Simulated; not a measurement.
Crystal: SrFe2As2.

```
Sr As Fe
1.0
     0.00000    2.78915    6.14825
     2.75875    0.00000    6.14825
     2.75875    2.78915    0.00000
Sr As Fe
1 2 2
Cartesian
  0.0000 0.0000 0.0000
  2.7588 2.7891 7.8550
  2.7588 2.7891 4.4415
  1.3794 1.3946 3.0741
  4.1381 4.1837 9.2224
```

Base run:

```yaml
Program: an electronic-structure code
Functional: RPBE
Potentials_or_basis: built-in PAW
Cutoff: "420 eV (not typed: the program's choice for these potentials)"
k_mesh: 7 × 7 × 7
Occupations: fermi-dirac, width 0.05 eV
Spin: collinear spin, ferromagnetic start
Starting_moments: "[0.0, 0.0, 0.0, 3.0, 3.0] μB"
```

Its results: band gap on the k mesh none (metal or under the smearing width); pressure 2.2 GPa; net moment 0.00 μB per cell; site moments Sr +0.00; As -0.00; Fe -1.85, +1.85 μB; largest force 0.494 eV/Å.

The run is repeated on the same cell with these changes: functional from RPBE to LDA. What comes out?

Band gap on the k mesh none (metal or under the smearing width); pressure -10.0 GPa; net moment 0.00 μB per cell; site moments Sr +0.00; As -0.00; Fe +1.37, -1.37 μB; largest force 1.509 eV/Å.

LDA binds more tightly than RPBE, so the same cell stands under less pressure.

Caveats: the PAW data sets come from PBE, with cores solved anew for the run's functional, which leaves a small shift of forces and pressure; the starting moments weren't kept; forces of over 1 eV/Å show positions far from the minimum, so gaps and moduli don't describe the material at rest (some runs).

Wall time of the runs with 5 atoms in the input: LDA band structure, 2.1 min; RPBE band structure, 6 min. They ran on 2 threads of Intel Xeon Platinum 8488C (Sapphire Rapids). Launch command: `dft run input.yaml --threads 2 --pin off --max-ram 5632MiB --backend cpu --events-out ev --progress --plain --runs-dir out`. The times give a sense of scale, and aren't a controlled comparison. The hosts were shared, and the program was a development build.
